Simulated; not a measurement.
## Two states of SrCuO₂

```
CELL_PARAMETERS angstrom
1.79272 8.19019 0.00000
1.79272 -8.19019 0.00000
0.00000 0.00000 -3.89861
ATOMIC_POSITIONS crystal
O 0.94200 0.05800 0.75000
O 0.05800 0.94200 0.25000
O 0.18100 0.81900 0.75000
O 0.81900 0.18100 0.25000
Cu 0.06200 0.93800 0.75000
Cu 0.93800 0.06200 0.25000
Sr 0.32000 0.68000 0.75000
Sr 0.68000 0.32000 0.25000
```

The numbers come from plane-wave PAW DFT: r2SCAN, with U_eff = 2.68 eV on Cu d, U_eff = 4.86 eV on O p (all-electron-ortho-atomic projectors), 500 eV, 5×5×5 Γ-centred k points, fermi-dirac occupations (width 0.1 eV). Nothing was relaxed.

State A: Cu5 up, Cu6 up (collinear spin). State B: Cu5 up, Cu6 down (collinear spin).

Task: Which state is lower, and how do they differ?

Result: State A is lower by 3.6 meV an atom at zero smearing.

```
state  free energy (meV/atom)  largest moment in a small sphere (μB)  net moment (μB/cell)  gap on mesh (eV)  pressure (GPa)  largest force (eV/Å)
    A                     0.0                                   0.74                  2.00              1.39            -1.3                  2.38
    B                     3.6                                   0.74                  0.00              1.56            -1.2                  2.38
```

Origin: a database entry at a rescaled volume. Caveats: forces this large suggest misplaced atoms in the database entry; atoms or cell far from equilibrium; an odd or shifted mesh can miss the band edges, so this level's true gap may be smaller.

Timing: two timed runs behind this (inputs of 8 atoms) needed 2.2 min of wall time each, on one thread (processor not recorded). The program was a development build.
